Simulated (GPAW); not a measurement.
The system is YN.

```xyz
2
Lattice="0.0000 2.6480 2.6480 2.6480 0.0000 2.6480 2.6480 2.6480 0.0000" Properties=species:S:1:pos:R:3 pbc="T T T"
Y     0.0000    0.0000    0.0000
N     1.3240    1.3240    1.3240
```

The cell comes from a database or a generator and needn't be the stable form of this composition.

| Item | Value |
| --- | --- |
| Program | GPAW 26.7.0 |
| Task | relaxation of cell and atoms |
| Functional | revPBE |
| Dispersion | D4 |
| Potentials or basis | the program's PAW data sets (release 1.2.1) made for this functional |
| Cutoff | 800 eV |
| Basis | pw |
| k mesh | 9 × 9 × 9 |
| Occupations | fermi-dirac, width 0.05 eV |
| Spin | no spin polarisation |

At the start: pressure -4.4 GPa; volume 18.57 Å³/atom.

**Question.** How do energy, volume and symmetry change on relaxing?

**Answer.** Over 3 steps the energy falls by 9.3 meV/atom and the volume is 17.77 Å³/atom (-4.3 %); space group F-43m (No. 216, to 0.05 Å).

The path:
| step | energy change (eV) | largest force (eV/Å) | pressure (GPa) | volume (Å³) |
| --- | --- | --- | --- | --- |
| 1 | 0.0000 | 0.0000 | -4.44 | 37.13 |
| 2 | -0.0090 | 0.0001 | -3.36 | 36.73 |
| 3 | -0.0187 | 0.0001 | 0.15 | 35.55 |

Final structure:
```
Y N
1.0
     0.00001    2.60975    2.60975
     2.60975    0.00001    2.60975
     2.60975    2.60975    0.00001
Y N
1 1
Cartesian
  0.0000 0.0000 0.0000
  1.3049 1.3049 1.3049
```

Caveat: the real-space grid changes only in steps as the cell moves.

Run time: the revPBE+D4 cell relaxation behind this (2 atoms in its input) needed 1.7 min on one thread of Arm Neoverse V2. The host was shared with other jobs.
